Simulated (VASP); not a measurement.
Runs of VASP 6.6.1 on ScPt. Symmetry: Pm-3m, No. 221, cubic system. The conventional cell has a = 3.289 Å, b = 3.289 Å, c = 3.289 Å, α = 90.00°, β = 90.00°, γ = 90.00°. Sc (site symmetry m-3m) has 8 Pt at 2.85 Å as nearest neighbours. Around Pt (site symmetry m-3m) lie 8 Sc at 2.85 Å. The cell comes from a database or a generator and needn't be the stable form of this composition.

```csv
task,cell,k mesh,cutoff (eV),gap on the mesh (eV),pressure (GPa),relaxed volume (Å³/atom)
single point,"Pm-3m, 17.8 Å³/atom",6 × 6 × 6,520,none,-4.4,-
single point,"Pm-3m, 17.33 Å³/atom",18 × 18 × 18,520,none,0.2,-
relaxation of cell and atoms,relaxed,6 × 6 × 6,600,none,0.0,(a)
relaxation of cell and atoms,relaxed,18 × 18 × 18,600,none,0.0,17.35
single point,"Pm-3m, 17.24 Å³/atom",6 × 6 × 6,520,none,0.2,-
```

Alike in all rows: level PBE+D3(BJ); potentials or basis VASP PAW PBE potentials, release 64 (Sc_sv, Pt); no spin polarisation; smearing gaussian 0.1 eV.

Question: Estimate the missing entries.

Answer: (a) 17.28.

Caveats: pairwise dispersion overbinds metals, which lowers pressure and volume.

A k mesh can miss the band edges, and the runs leave out spin-orbit coupling on Pt.

A gap of «none» marks a metal or a gap under the smearing width.

Wall times with 2 atoms in the input: PBE+D3(BJ) single point (3 runs), 7.6 to 48 s each; PBE+D3(BJ) cell relaxation (2 runs), 26 s to 3.5 min each. They ran on one MPI rank of Intel Xeon Platinum 8488C (Sapphire Rapids). Launch command: `mpirun -np 1 vasp_std > vasp.out`. Each time covers all that its run computed. The hosts were shared with other jobs, which can slow a run.
